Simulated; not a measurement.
CrBr₂ (C2/m): U = 3 eV on Cr d

Method: DFT, PBEsol+U, PAW with the program's default frozen-core files, scalar-relativistic.

Command: `dft run input.yaml --threads 2 --pin off --max-ram 6144MiB --backend cpu --events-out ev --progress --plain --runs-dir out`

```yaml
crystal:
  lattice:
    - [3.744669, -1.831055, 0.0]
    - [3.744669, 1.831055, 0.0]
    - [-0.726847, 0.0, 6.465946]
  atoms:
    - { symbol: Cr, position: [0.0, 0.0, 0.0], spin: 3.0 }
    - { symbol: Br, position: [0.645774, 0.645774, 0.233228] }
    - { symbol: Br, position: [0.354226, 0.354226, 0.766772] }
magnetization:
  spin_polarized: true
kpoints:
  mp_grid: { grid: [10, 10, 5] }
scf:
  occupations: { method: fermi_dirac, width: 0.03 }
hamiltonian:
  xc: pbesol
  pseudopotentials: { kind: paw }
  hubbard: { sites: [{ species: Cr, l: d, u_eff: 3 }] }
output:
  forces: true
  stress: true
  eigenvalues: true
  hubbard: { sites: [{ species: Cr, l: d }] }
  populations: true
```

The program prints:

```
Cr: projections on atomic orbitals take those of the free atom [Ne] 3s2 3p6 3d5 4s1, of charge +0.00 (hamiltonian.pseudopotentials.projection_atoms); the dataset's partial waves leave at most 7.0e-7 of an orbital's norm unspanned inside its sphere
Br: projections on atomic orbitals take those of the free atom [Ar 3d10] 4s2 4p5, of charge +0.00 (hamiltonian.pseudopotentials.projection_atoms); the dataset's partial waves leave at most 2.8e-6 of an orbital's norm unspanned inside its sphere
Engine: dft
Pseudopotentials: kind: paw
Pseudopotential: Cr, paw, valence charge 14, recommended cutoff 420 eV (normal), Cr.paw
Pseudopotential: Br, paw, valence charge 7, recommended cutoff 420 eV (normal), Br.paw
Functional definition: PBEsol
  exchange = pbesol_x
  correlation = pbesol_c
Crystal: 3 atoms, lattice volume = 88.670 Å³
Basis set: ecut = 420 eV, 1723 PW (Γ), exchange–correlation on 60×60×90 points (8 copies of the dense FFT grid, shifted against one another)
Bands: 20, of which v1, the nominal top of the filled ones, is band 14 counted from 1 (13 counted from 0)
Symmetry: 4 space group operations
Space group: C2/m (ITA 12), of the structure as read, at distance tolerance 4.5e-5 Å
Magnetic group: BNS 12.58 (UNI 65), of the structure as read, at distance tolerance 4.5e-5 Å
k-points: 141 of 500
Non-local potential: Cr, projectors of the file, l = 0: 3, l = 1: 2, l = 2: 3, l = 3: 1
Non-local potential: Br, projectors of the file, l = 0: 2, l = 1: 2, l = 2: 2
PAW form: soft (Blöchl's): semilocal exchange-correlation on the pseudo side does not see the compensation charge
PAW frozen core: Cr, regenerated for the run's functional, and the local potential with it (the file was generated under x = pbe(κ = 0.804, μ = 0.2195149727645171), c = pbe(β = 0.06672455060314922))
PAW frozen core: Br, regenerated for the run's functional, and the local potential with it (the file was generated under x = pbe(κ = 0.804, μ = 0.2195149727645171), c = pbe(β = 0.06672455060314922))
PAW one-centre angular grid: Cr, 590 points (default); XC on 64 Gauss nodes
PAW one-centre angular grid: Br, 110 points (default); XC on 64 Gauss nodes
Initial density: superposition of atomic densities (chi_scale 0.1, normalization cell, long waves kept (reshape's long-wave potential 0.18 eV rms))
Starting moments: Σ|m| = 3 μB on 1 of 3 sites
Initial wavefunctions: pseudopotential atomic-orbital guess
Functional: x = pbesol(κ = 0.804, μ = 0.12345679012345678), c = pbesol(β = 0.046)
SCF iter   1: F=—  HF=-8823.327951 eV  |F-HF|=—  |Δ(HF+E_count)|=         —  Δρ=7.25e-2 (↑7.25e-2 ↓2.08e-2)  dr2=1.08e1  dr2_m=1.04e0  M=4.000 μB ∫|m|=4.479 μB  β_m=1.00  ethr=3.10e-3  ⟨swp⟩=6.3  Hψ=28006  notcnv=0
preconditioner: auto → Resta (q_TF=auto, 2.251 Å⁻¹)  ε∞=5.0  [insulator: Δε(μ)=0.209 eV  Ē_g=8.833 eV  σ=0.030 eV  W_gap=0.93  n_scr=22 (ndim 8)  ℏωp=17.6 eV  f_vac=0.077  D(μ)=0.04/eV (n_scr^D=0)  ε∞_Penn≈5.0]
spin=Collinear: Resta preconditioning applied to the charge; magnetization (m = ρ↑ − ρ↓) channel mixes plain (no charge-response kernel on spin).
SCF iter   2: F=—  HF=-8822.149252 eV  |F-HF|=—  |Δ(HF+E_count)|=    1.18e0  Δρ=1.79e-2 (↑1.79e-2 ↓8.00e-3)  dr2=7.70e-1  dr2_m=5.08e-2  M=4.000 μB ∫|m|=4.442 μB  β_m=1.00  ethr=3.10e-3  ⟨swp⟩=3.0  Hψ=14304  notcnv=0  defer=287
SCF iter   3: F=—  HF=-8822.467440 eV  |F-HF|=—  |Δ(HF+E_count)|=   3.18e-1  Δρ=1.01e-2 (↑1.01e-2 ↓6.66e-3)  dr2=2.99e-1  dr2_m=4.19e-3  M=4.000 μB ∫|m|=4.442 μB  β_m=1.00  ethr=2.75e-3  ⟨swp⟩=2.0  Hψ=7699  notcnv=0  defer=287
SCF iter   4: F=—  HF=-8822.584930 eV  |F-HF|=—  |Δ(HF+E_count)|=   1.17e-1  Δρ=2.94e-3 (↑2.94e-3 ↓1.77e-3)  dr2=1.71e-2  dr2_m=1.24e-3  M=4.000 μB ∫|m|=4.439 μB  β_m=1.00  ethr=1.07e-3  ⟨swp⟩=2.1  Hψ=10489  notcnv=0  defer=287
SCF iter   5: F=—  HF=-8822.673363 eV  |F-HF|=—  |Δ(HF+E_count)|=   8.84e-2  Δρ=3.38e-3 (↑3.38e-3 ↓9.67e-4)  dr2=2.05e-2  dr2_m=1.62e-3  M=4.000 μB ∫|m|=4.403 μB  β_m=0.30  ethr=6.12e-5  ⟨swp⟩=2.4  Hψ=11503  notcnv=0  defer=287
Mixer restart at iter 5: flushing history
spin-set hold released at iteration 5 (site moments contracting): the magnetisation degrees of freedom join the quasi-Newton model from the next iteration; the mixer history was flushed
SCF iter   6: F=—  HF=-8822.724729 eV  |F-HF|=—  |Δ(HF+E_count)|=   5.14e-2  Δρ=1.92e-3 (↑1.92e-3 ↓6.51e-4)  dr2=7.71e-3  dr2_m=5.93e-4  M=4.000 μB ∫|m|=4.393 μB  β_m=0.65  ethr=6.12e-5  ⟨swp⟩=2.0  Hψ=7541  notcnv=0  defer=287
SCF iter   7: F=—  HF=-8822.784684 eV  |F-HF|=—  |Δ(HF+E_count)|=   6.00e-2  Δρ=2.05e-3 (↑2.05e-3 ↓3.06e-4)  dr2=4.90e-3  dr2_m=7.76e-4  M=4.000 μB ∫|m|=4.341 μB  β_m=0.58  ethr=2.76e-5  ⟨swp⟩=2.2  Hψ=9899  notcnv=0  defer=287
SCF iter   8: F=—  HF=-8822.784436 eV  |F-HF|=—  |Δ(HF+E_count)|=   2.48e-4  Δρ=5.26e-4 (↑5.26e-4 ↓3.42e-4)  dr2=1.63e-4  dr2_m=1.10e-4  M=4.000 μB ∫|m|=4.338 μB  β_m=0.79  ethr=1.75e-5  ⟨swp⟩=2.3  Hψ=10771  notcnv=0  defer=287
SCF iter   9: F=—  HF=-8822.784888 eV  |F-HF|=—  |Δ(HF+E_count)|=   4.52e-4  Δρ=1.44e-4 (↑1.44e-4 ↓7.09e-5)  dr2=2.00e-5  dr2_m=7.94e-6  M=4.000 μB ∫|m|=4.328 μB  β_m=0.89  ethr=5.83e-7  ⟨swp⟩=2.0  Hψ=9105  notcnv=0  defer=287
SCF iter  10: F=—  HF=-8822.784930 eV  |F-HF|=—  |Δ(HF+E_count)|=   4.15e-5  Δρ=1.95e-5 (↑1.95e-5 ↓1.55e-5)  dr2=1.84e-6  dr2_m=1.17e-7  M=4.000 μB ∫|m|=4.325 μB  β_m=0.95  ethr=7.14e-8  ⟨swp⟩=2.0  Hψ=8228  notcnv=0  defer=287
SCF iter  11: F=—  HF=-8822.784934 eV  |F-HF|=—  |Δ(HF+E_count)|=   3.84e-6  Δρ=5.63e-6 (↑4.66e-6 ↓5.63e-6)  dr2=2.03e-7  dr2_m=3.18e-9  M=4.000 μB ∫|m|=4.325 μB  β_m=0.97  ethr=6.58e-9  ⟨swp⟩=2.0  Hψ=7691  notcnv=0  defer=287
SCF iter  12: F=-8822.784934 eV  HF=-8822.784934 eV  |F-HF|=2.05e-8  |Δ(HF+E_count)|=   5.20e-7  Δρ=3.91e-6 (↑3.91e-6 ↓1.27e-6)  dr2=2.72e-8  dr2_m=3.62e-9  M=4.000 μB ∫|m|=4.325 μB  ethr=3.57e-10  ⟨swp⟩=9.8  Hψ=28310  notcnv=0
SCF 1 converged in 12 iterations: F = -8822.784934 eV  dr2 = 2.72e-8
  greatest PAW one-centre occupation: 1.000 electrons in one spin orbital (limit 2), on the Cr atom at site 0 (counted from 0), in its partial waves of l = 0
SCF converged after 12 iterations
Magnetization: 4.0000 μB (16.0000 up, 12.0000 down)
Absolute magnetization: 4.3214 μB (∫|ρ↑−ρ↓|, with the PAW one-centre terms)
Spin contamination: 0.0550 ħ² per cell (⟨S²⟩ above its minimum at these occupations)
Per-site moments (μB) at R_I (Å): [(3.5796354516650344, 1.0498472339457958), (-0.05292879268734602, 1.049847233945796), (-0.05292879268734566, 1.0498472339457958)]
Free energy (F): -8822.784934 eV
Harris-Foulkes:  -8822.784934 eV  (|F-HF|=2.05e-8)
Internal energy: -8822.784934 eV  (E = F + TS)
E sigma→0 (E₀):  -8822.784934 eV
Fermi energy:    4.352473 eV
--- Per-component energies (eV) ---
  E_band       = -383.358747
  E_kinetic    = 606.371967
  E_local      = -3155.255678  (includes V_loc(G=0)·N_el)
  E_nonlocal   = 228.563453
  E_hartree    = 1295.923666
  E_xc         = -658.077817
  E_vxc        = -380.424044  (∫ρ·V_xc dr)
  E_hubbard    = 0.846804  (on-site DFT+U / exact-exchange correction)
  E_vhub       = -5.296437  (the Hubbard potential's part of the band-sum identity)
  E_paw        = -5578.165895  (= ΣΔE_a)
  E_vpaw       = -269.157167  (= ΣTr[D̂ρ^β])
  E_aug_tail   = 0.000340  (compensation charges beyond the density's cutoff)
  E_ewald      = -1563.336315
  E_core_change = 0.344540  (= ΣΔE_core)
  E_smearing   = -0.000000  (= −TS)
  E_closure    = -0.000000  (closes the sum)
  Σ components = -8822.784934   (vs F -8822.784934, Δ=0.00e0)
--- Forces (eV/Å), atoms counted from 1 ---
  atom   1  Cr     0.00000000     0.00000000     0.00000000
  atom   2  Br     0.00943370     0.00000000    -0.14725611
  atom   3  Br    -0.00943370     0.00000000     0.14725611
  max |Σ_I F_I| component: 0.00e0 eV/Å
--- Stress (GPa, compression-positive) ---
       -1.155335       0.000000       0.046505
        0.000000      -1.097444       0.000000
        0.046507       0.000000      -0.818781
  P = ⅓ Tr σ = -1.0239 GPa (-10.239 kbar)
--- Band table (eV; the first three rows and the last of 282) ---
  k-point 0 ↑: bands = ["-68.1270", "-39.7454", "-39.7436", "-39.3669", "-11.2465", "-10.6314", "-1.2576", "0.1446", "0.7863", "1.4620", "1.7944", "2.1784", "2.2337", "2.2531", "2.3376", "3.5721", "5.6166", "6.9564", "8.1870", "10.9063"]
  k-point 1 ↑: bands = ["-68.1270", "-39.7454", "-39.7436", "-39.3669", "-11.2209", "-10.6644", "-1.1316", "0.1534", "0.7953", "1.4543", "1.7940", "1.9483", "2.2128", "2.2385", "2.2683", "3.5961", "5.6433", "7.3432", "8.2317", "10.8447"]
  k-point 2 ↑: bands = ["-68.1271", "-39.7454", "-39.7436", "-39.3669", "-11.1721", "-10.7248", "-0.8873", "0.1747", "0.8104", "1.3774", "1.5487", "1.7933", "2.1789", "2.2014", "2.2567", "3.6294", "5.6865", "8.0533", "8.2962", "10.6207"]
  k-point 140 ↓: bands = ["-64.3539", "-36.2336", "-36.2311", "-35.1944", "-10.8550", "-10.6755", "-0.5737", "-0.0020", "1.4582", "1.5662", "1.8555", "1.8811", "7.0401", "7.7815", "8.5384", "8.5568", "8.8335", "9.1594", "9.5843", "11.2772"]
Occupation matrices written to <dir>
--- Löwdin populations: 3 sites ---
  site symbol       q [e]    m [muB]
     0     Cr     13.2245     4.0633
     1     Br      7.3159    -0.0563
     2     Br      7.3159    -0.0563
  spilling = 0.005136 (of n_electrons = 28.000000)
--- Occupation matrices: 1 shell (run DFT+U table (all-electron-ortho-atomic); ε = 2.00e-2, under-converged) ---
  Cr0 d_3D: site group C2h (2/m)
  Cr0 d_3D up     Tr n = 4.3215  λ = 0.357 0.982 0.993 0.995 0.995  [yz 0.73 Bg(1.00) | 4× z2 0.25 Ag(0.75)]
  Cr0 d_3D dn     Tr n = 0.3386  λ = 0.029 0.032 0.043 0.058 0.178  [4× z2 0.25 Ag(0.75) | yz 0.72 Bg(1.00)]
  Tr n, λ and their labels are of the run-group-symmetrised matrices; stabiliser: 4 of 8 elements of G0×{1,Θ} (closed), max defect 8.5e-16 at τ = 5.0e-3
```

occupations.tsv:

```
# site	symbol	l	channel	k	occupation	cluster	real_ylm_label	real_ylm_weight	cubic_label	cubic_weight	pseudocubic_irrep	site_irrep	w_site_irrep	cell_site_irrep	w_cell_site_irrep
# projection_atom_Cr: [Ne] 3s2 3p6 3d5 4s1
# projection_atom_Br: [Ar 3d10] 4s2 4p5
# site_irrep/w_site_irrep = the cluster's dominant irrep under the shell's site group (Mulliken, in the setting of the per-shell frame z, x; double-valued rows on a spinor block under rep=spin_orbital) and its weight, the cluster's purity; - without a site group
# cell_site_irrep/w_cell_site_irrep = the same under the site's group on the run's cell, the crystal's operations that keep its lattice, with its own per-shell comment where it differs; - as there, and where that group is no smaller or either group is refused
# basis = run DFT+U table (all-electron-ortho-atomic)
# labels = run-group-symmetrised matrices
# epsilon = 0.02 provisional = false under_converged = true
# stabiliser = 4/8 closed max_defect = 8.5098e-16 tolerance = 0.0050255
# site 0 Cr l=2_3D: orbit=0, site group C2h (2/m), |G|=4, z=[0.000000, -1.000000, 0.000000], x=[1.000000, 0.000000, 0.000000], rep=spin
0	Cr	2_3D	up	0	0.356920	0	yz	0.7297	yz	0.7297	-	Bg	1.0000	-	-
0	Cr	2_3D	up	1	0.982424	1	z2	0.2500	z2	0.2500	-	Ag	0.7500	-	-
0	Cr	2_3D	up	2	0.992834	1	z2	0.2500	z2	0.2500	-	Ag	0.7500	-	-
0	Cr	2_3D	up	3	0.994553	1	z2	0.2500	z2	0.2500	-	Ag	0.7500	-	-
0	Cr	2_3D	up	4	0.994776	1	z2	0.2500	z2	0.2500	-	Ag	0.7500	-	-
# Tr n = 4.321507
0	Cr	2_3D	dn	0	0.028595	0	z2	0.2500	z2	0.2500	-	Ag	0.7500	-	-
0	Cr	2_3D	dn	1	0.031743	0	z2	0.2500	z2	0.2500	-	Ag	0.7500	-	-
0	Cr	2_3D	dn	2	0.042978	0	z2	0.2500	z2	0.2500	-	Ag	0.7500	-	-
0	Cr	2_3D	dn	3	0.057621	0	z2	0.2500	z2	0.2500	-	Ag	0.7500	-	-
0	Cr	2_3D	dn	4	0.177614	1	yz	0.7212	yz	0.7212	-	Bg	1.0000	-	-
# Tr n = 0.338551
```

populations.tsv:

```
# site	symbol	l	j	q_up	q_dn
# orbitals = lowdin
# n_electrons = 28.000000
# spilling = 0.005136
# projection_atom_Cr: [Ne] 3s2 3p6 3d5 4s1
# projection_atom_Br: [Ar 3d10] 4s2 4p5
0	Cr	0_3S	-	0.998900	0.999076
0	Cr	0_4S	-	0.317050	0.233950
0	Cr	1_3P	-	2.999402	2.999602
0	Cr	2_3D	-	4.328559	0.347943
1	Br	0_4S	-	0.946259	0.940099
1	Br	1_4P	-	2.683529	2.745972
2	Br	0_4S	-	0.946259	0.940099
2	Br	1_4P	-	2.683529	2.745972
```

Site moments (μB): Cr1 3.58, Br2 -0.05, Br3 -0.05. Cell moment 4.00 μB.

The magnetic group in the log treats spin as a scalar label, without spin–orbit coupling.

The PAW files were made with PBE; the program remakes their cores once for the run's functional and then keeps them frozen. The magnetic state is the one that this cell and start allow. It needn't be the compound's measured order, which may need a larger cell or be absent.

It took 17 s on 2 threads of Arm Neoverse V2, with other jobs on the host, peak memory 0.76 GiB.
